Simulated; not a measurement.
# PbS (Cmcm): further runs, part 2 of 2

The steps go on from the part before.

## Step 3: Band structure, r2SCAN, spin-orbit coupling, no magnetisation

input.yaml reads:

```yaml
crystal:
  lattice:
    - [2.079952695, -5.991296865, 0.0]
    - [2.079952695, 5.991296865, 0.0]
    - [0.0, 0.0, 4.27932094]
  atoms:
    - { symbol: Pb, position: [0.13056335, 0.86943665, 0.25] }
    - { symbol: Pb, position: [0.86943665, 0.13056335, 0.75] }
    - { symbol: S, position: [0.35479709, 0.64520291, 0.25] }
    - { symbol: S, position: [0.64520291, 0.35479709, 0.75] }
hamiltonian:
  xc: r2scan
  pseudopotentials: { kind: paw_fr }
magnetization:
  noncollinear: true
  spin_orbit: true
kpoints:
  mp_grid: { grid: [5, 5, 5] }
  band_path:
    path:
      - [[0.0, 0.0, 0.0], [0.2801304242, 0.2801304242, 0.0], [0.0, 0.5, 0.0], [0.0, 0.5, 0.5], [0.2801304242, 0.2801304242, 0.5], [0.0, 0.0, 0.5], [0.0, 0.0, 0.0], [-0.5, 0.5, 0.0], [-0.2801304242, 0.7198695758, 0.0], [-0.2801304242, 0.7198695758, 0.5], [-0.5, 0.5, 0.5], [-0.5, 0.5, 0.0]]
      - [[0.0, 0.0, 0.5], [-0.5, 0.5, 0.5]]
    npoints: 14
scf:
  occupations: { method: fermi_dirac, width: 0.05 }
  n_extra_bands: 10
output:
  forces: true
  stress: true
  eigenvalues: true
  fatbands: true
```

Potentials or basis: built-in PAW.

On the command line:

```console
> dft run input.yaml --threads 2 --pin off --max-ram 5632MiB --backend cpu --events-out ev --progress --plain --runs-dir out
```

Output:

```text
Warning: RAYON_NUM_THREADS=2 ignored (pool sized by the plan → 2); use --threads N
scf.n_extra_bands = 10 over 40 filled bands (N_el = 40.0): the run solves 50 bands
Engine: dft, x86_64-unknown-linux-gnu
Pseudopotentials: kind: paw_fr
Pseudopotential: Pb, paw_fr, valence charge 14, recommended cutoff 500 eV (meta_gga), Pb.paw#standard-fr
Pseudopotential: S, paw_fr, valence charge 6, recommended cutoff 500 eV (meta_gga), S.paw#standard-fr
Functional definition: r2SCAN
  parameter k0 = 0.174
  parameter k1 = 0.065
  parameter a1 = 4.9479
  exchange = r2scan_x(k0 = k0, k1 = k1, a1 = a1)
  correlation = r2scan_c
non-collinear run that drives no moment, with spin-orbit: no starting moment large enough to seed its density (crystal.atoms[].spin), no starting occupations that ask for one, no magnetisation constraint and no magnetic field, so the semilocal B_xc is pinned to zero
Crystal: 4 atoms, lattice volume = 106.654 Å³
Basis set: ecut = 500 eV, 2689 PW (Γ), exchange–correlation on 192×192×128 points (64 copies of the dense FFT grid, shifted against one another)
Bands: 50, of which v1, the nominal top of the filled ones, is band 40 counted from 1 (39 counted from 0)
Symmetry: 8 space group operations + 8 with time reversal
Magnetic group: BNS 63.458 (UNI 556), of the structure as read, at distance tolerance 4.7e-5 Å
k-points: 27 of 125
Projection manifold: j_resolved (fully-relativistic pseudo-atomic orbitals)
Non-local potential: Pb, projectors of the file, l = 0: 2, l = 1: 4, l = 2: 4, l = 3: 4
Non-local potential: S, projectors of the file, l = 0: 2, l = 1: 4, l = 2: 4
PAW form: soft (Blöchl's): semilocal exchange-correlation on the pseudo side does not see the compensation charge
[... 25 lines left out ...]
  site 3: m = (+0.0000, +0.0000, +0.0000) μB, |m| = 0.0000 μB  (R = 1.11 Å)
Free energy (F): -25588.168947 eV
Harris-Foulkes:  -25588.168947 eV  (|F-HF|=3.58e-8)
Internal energy: -25588.168947 eV  (E = F + TS)
E sigma→0 (E₀):  -25588.168947 eV
Entropy (-TS):   -0.000001 eV (-0.000 meV/atom)
Fermi energy:    7.901598 eV
--- Per-component energies (eV) ---
  E_band       = -145.881380
  E_kinetic    = 787.151564
  E_local      = -2527.840380  (includes V_loc(G=0)·N_el)
  E_nonlocal   = 759.691295
  E_hartree    = 988.134817
  E_xc         = -599.975399
  E_vxc        = -479.128737  (∫ρ·V_xc dr)
  E_paw        = -22017.739659  (= ΣΔE_a)
  E_vpaw       = -691.915611  (= ΣTr[D̂ρ^β])
  E_aug_tail   = 0.000039  (compensation charges beyond the density's cutoff)
  E_vtau       = 29.898912  (kinetic-family band-sum trace: ∫τ·v_τ [+ j·A + Jᵃ·Aᵃ] dr)
  E_ewald      = -2979.245620
  E_core_change = 1.654395  (= ΣΔE_core)
  E_smearing   = -0.000001  (= −TS)
  E_closure    = 0.000000  (closes the sum)
  Σ components = -25588.168947   (vs F -25588.168947, Δ=0.00e0)
--- Forces (eV/Å), atoms counted from 1 ---
  atom   1  Pb     0.00000000    -0.07428231     0.00000000
  atom   2  Pb     0.00000000     0.07428231     0.00000000
  atom   3  S      0.00000000     0.12178794     0.00000000
  atom   4  S      0.00000000    -0.12178794     0.00000000
  max |Σ_I F_I| component: 0.00e0 eV/Å
--- Stress (GPa, compression-positive) ---
        0.055235       0.000000       0.000000
        0.000000      -0.745328       0.000000
        0.000000       0.000000      -0.149171
  P = ⅓ Tr σ = -0.2798 GPa (-2.798 kbar)
--- Band table (eV; the first three rows and the last of 27) ---
  k-point 0: bands = ["-10.9868", "-10.9868", "-10.9844", "-10.9844", "-10.9788", "-10.9788", "-10.9774", "-10.9774", "-8.5060", "-8.5060", "-8.4230", "-8.4230", "-8.4108", "-8.4108", "-8.4106", "-8.4106", "-8.3813", "-8.3813", "-8.3347", "-8.3347", "-6.2695", "-6.2695", "-4.4360", "-4.4360", "0.4412", "0.4412", "1.4244", "1.4244", "2.8930", "2.8930", "4.1651", "4.1651", "4.7889", "4.7889", "5.3986", "5.3986", "5.7193", "5.7193", "6.7078", "6.7078", "11.4063", "11.4063", "11.8607", "11.8607", "12.4819", "12.4819", "13.1261", "13.1261", "13.4958", "13.4958"]
  k-point 1: bands = ["-10.9858", "-10.9858", "-10.9826", "-10.9826", "-10.9768", "-10.9768", "-10.9766", "-10.9766", "-8.4898", "-8.4898", "-8.4278", "-8.4278", "-8.4099", "-8.4099", "-8.4025", "-8.4025", "-8.3800", "-8.3800", "-8.3447", "-8.3447", "-6.0444", "-6.0444", "-4.4700", "-4.4700", "-0.1284", "-0.1284", "0.8438", "0.8438", "3.1440", "3.1440", "4.7446", "4.7446", "5.0956", "5.0956", "5.6967", "5.6967", "6.2025", "6.2025", "6.5181", "6.5181", "10.4779", "10.4779", "11.1291", "11.1291", "12.0785", "12.0785", "12.2951", "12.2951", "12.9280", "12.9280"]
  k-point 2: bands = ["-10.9846", "-10.9846", "-10.9831", "-10.9831", "-10.9729", "-10.9729", "-10.9725", "-10.9725", "-8.4585", "-8.4585", "-8.4384", "-8.4384", "-8.4047", "-8.4047", "-8.3922", "-8.3922", "-8.3788", "-8.3788", "-8.3633", "-8.3633", "-5.4433", "-5.4433", "-4.7743", "-4.7743", "-0.6233", "-0.6233", "-0.1594", "-0.1594", "3.9044", "3.9044", "4.8533", "4.8533", "5.7482", "5.7482", "6.1177", "6.1177", "6.7547", "6.7547", "7.1287", "7.1287", "9.1268", "9.1268", "9.5274", "9.5274", "10.5781", "10.5781", "10.9029", "10.9029", "12.6966", "12.6966"]
  k-point 26: bands = ["-10.9908", "-10.9908", "-10.9873", "-10.9873", "-10.9696", "-10.9696", "-10.9628", "-10.9628", "-8.4616", "-8.4616", "-8.4321", "-8.4321", "-8.4025", "-8.4025", "-8.3987", "-8.3987", "-8.3682", "-8.3682", "-8.3589", "-8.3589", "-5.3291", "-5.3291", "-4.8348", "-4.8348", "-1.0413", "-1.0413", "-0.4622", "-0.4622", "5.3135", "5.3135", "5.5951", "5.5951", "5.8522", "5.8522", "6.1678", "6.1678", "6.4665", "6.4665", "7.2816", "7.2816", "8.5816", "8.5816", "9.5958", "9.5958", "10.4902", "10.4902", "10.8111", "10.8111", "11.5507", "11.5507"]
```

It took 3.3 min on 2 threads of Intel Xeon at 2.70GHz, shared host; peak memory 1.5 GiB.

What came out:

| Property | Result |
| --- | --- |
| Free energy | -25588.1689 eV |
| Pressure | -0.3 GPa |
| Largest force | 0.122 eV/Å |
| Band gap on the k mesh | 1.24 eV, indirect (least direct gap 1.30 eV) |
| Band gap along the path | 1.14 eV, direct |

Forces on the atoms (eV/Å):
```
Pb   0.000 -0.074  0.000
Pb   0.000  0.074  0.000
S    0.000  0.122  0.000
S    0.000 -0.122  0.000
```

Stress tensor (GPa, compression positive):
```
 0.06  0.00  0.00
 0.00 -0.75  0.00
 0.00  0.00 -0.15
```

Levels at the corners of the path, in eV from the valence-band top:
```csv
point,band 36,band 37,band 38,band 39,band 40,band 41,band 42,band 43,band 44,band 45
Γ,-1.91,-1.59,-1.59,-0.60,-0.60,4.10,4.10,4.56,4.56,5.18
X,-1.37,-0.72,-0.72,-0.26,-0.26,1.21,1.21,2.17,2.17,2.58
S,-1.32,-0.41,-0.41,-0.39,-0.39,1.55,1.55,1.72,1.72,2.79
R,-3.26,-1.58,-1.58,-1.58,-1.58,3.52,3.52,3.52,3.52,5.53
A,-2.88,-1.60,-1.60,-1.59,-1.59,3.15,3.15,3.53,3.53,5.59
Z,-1.26,-0.15,-0.15,-0.15,-0.15,1.71,1.71,1.71,1.71,3.19
Γ,-1.91,-1.59,-1.59,-0.60,-0.60,4.10,4.10,4.56,4.56,5.18
Y,-2.05,-1.46,-1.46,-0.55,-0.55,1.19,1.19,4.52,4.52,4.86
X1,-1.37,-0.72,-0.72,-0.26,-0.26,1.21,1.21,2.17,2.17,2.58
A1,-2.88,-1.60,-1.60,-1.59,-1.59,3.15,3.15,3.53,3.53,5.59
T,-1.34,-0.49,-0.49,-0.49,-0.49,1.71,1.71,1.71,1.71,3.19
Y,-2.05,-1.46,-1.46,-0.55,-0.55,1.19,1.19,4.52,4.52,4.86
Z,-1.26,-0.15,-0.15,-0.15,-0.15,1.71,1.71,1.71,1.71,3.19
T,-1.34,-0.49,-0.49,-0.49,-0.49,1.71,1.71,1.71,1.71,3.19
```

Caveat: the k mesh misses the band edges, so the gap on the mesh is wider than the one along the path; the PAW data sets come from PBE, with cores solved anew for the run's functional, which leaves a small shift of forces and pressure.
